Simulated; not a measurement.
Deforming GdCu

```yaml
crystal:
  lattice:
    - [3.50200, 0.00000, 0.00000]
    - [0.00000, 3.50200, 0.00000]
    - [0.00000, 0.00000, 3.50200]
  atoms:
    - { symbol: Gd, position: [0.50000, 0.50000, 0.50000] }
    - { symbol: Cu, position: [0.00000, 0.00000, 0.00000] }
```

Atoms are numbered in the order listed.

The cell is COD entry 2310294, as deposited and not checked against the literature; nothing was relaxed.

Where the f shell is localised, expect the real compound to differ from this run without U.

The magnetic state is the one reached from the start moments; no search over orders was made, so it needn't be the ground state.

No spin–orbit coupling, which matters for the heavy atoms here.

The calculation used an electronic-structure code, DFT, PBE, all-electron PAW with datasets made for the crystal, scalar-relativistic.

Numerical set-up: a Γ-centred 9×9×9 k mesh, Fermi–Dirac smearing of 0.05 eV, cutoff 280 eV (chosen by the program for this cell), spin-polarised from start moments Gd1 7 μB.

The unchanged cell is at 0.51 GPa, so energy changes include a term −P ΔV where the volume moves.

In a metal, stresses and small energies carry noise from the k mesh.

x, y and z are the Cartesian axes of the cell as listed; fractional coordinates follow a strain, and an engineering shear is twice the off-diagonal strain component.

(1) With this change (x and y strained by +1.5 %, z held), what becomes of the energy and stress and moment?

(2) With this change (xy engineering shear strain of +1.5 %), what becomes of the energy and stress and moment?

(3) With this change (atom 2 (Cu) moved by (0.0566, 0.0566, 0.0000) Å), what becomes of the energy and stress and forces and moment?

(4) What force constant does this one finite step give for Cu2 along its displacement (all its periodic images move with it)?

## Answers

(1) Energy change +2 meV/atom; stress change (xx, yy, zz, yz, xz, xy) -2.16, -2.16, -1.25, 0.00, 0.00, 0.00 GPa, compression positive; moment 7.06 → 7.07 μB.

(2) Energy change under 1 meV/atom; stress change (xx, yy, zz, yz, xz, xy) 0.01, 0.01, 0.01, 0.00, 0.00, -0.51 GPa, compression positive; moment 7.06 → 7.06 μB.

(3) Energy change +4 meV/atom; stress change (xx, yy, zz, yz, xz, xy) 0.10, 0.10, 0.13, 0.00, 0.00, 0.10 GPa, compression positive; change of the force on Cu2 (-0.150, -0.150, 0.000) eV/Å; moment 7.06 → 7.07 μB.

(4) k = −ΔF·u/|u|² = 2.66 eV/Å², so the force pulls the atom back.

Cost: 4 timed runs behind this (inputs of 2 atoms) took 28 s to 1.9 min of wall time each, on one thread (processor not recorded). The program was a development build.
